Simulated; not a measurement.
Ba2N:

```xyz
3
Lattice="2.0145 1.1631 7.4750 -2.0145 1.1631 7.4750 0.0000 -2.3261 7.4750" Properties=species:S:1:pos:R:3 pbc="T T T"
Ba    0.0000    0.0000   16.4494
Ba    0.0000    0.0000    5.9756
N     0.0000    0.0000    0.0000
```

Base run:

- Program: an electronic-structure code
- Functional: PBEsol
- Potentials or basis: built-in PAW
- Cutoff: 420 eV (not typed: the program's choice for these potentials)
- k mesh: 8 × 8 × 8
- Occupations: fermi-dirac, width 0.05 eV
- Spin: no spin polarisation

Its results: band gap on the k mesh none (metal or under the smearing width); pressure -1.8 GPa; largest force 0.348 eV/Å.

Question: The run is repeated on the same cell with these changes: functional from PBEsol to r2SCAN0; cutoff from 420 eV (not typed: the program's choice for these potentials) to 500 eV (not typed: the program's choice for these potentials); k mesh from 8 × 8 × 8 to 5 × 5 × 5. What comes out?

Answer: Band gap on the k mesh none (metal or under the smearing width); pressure -0.3 GPa; largest force 0.358 eV/Å.

Several settings changed at once, so the effect can't be laid on one alone.

Caveats: some runs use coarse meshes; the PAW data sets come from PBE, with cores solved anew for the run's functional, which leaves a small shift of forces and pressure; spin-orbit coupling is left out, which moves the levels of the heavy elements (some runs); the thresholds are loose for stress (some runs).

Wall-clock times with 3 atoms in the input: PBEsol band structure, 12 s; r2SCAN0 single point, 6.2 min. They ran on 2 threads of Intel Xeon Platinum 8488C (Sapphire Rapids). Launch command: `dft run input.yaml --threads 2 --pin off --max-ram 5632MiB --backend cpu --events-out ev --progress --plain --runs-dir out`. Each time covers all that its run computed. The hosts were shared, and the program was a development build.
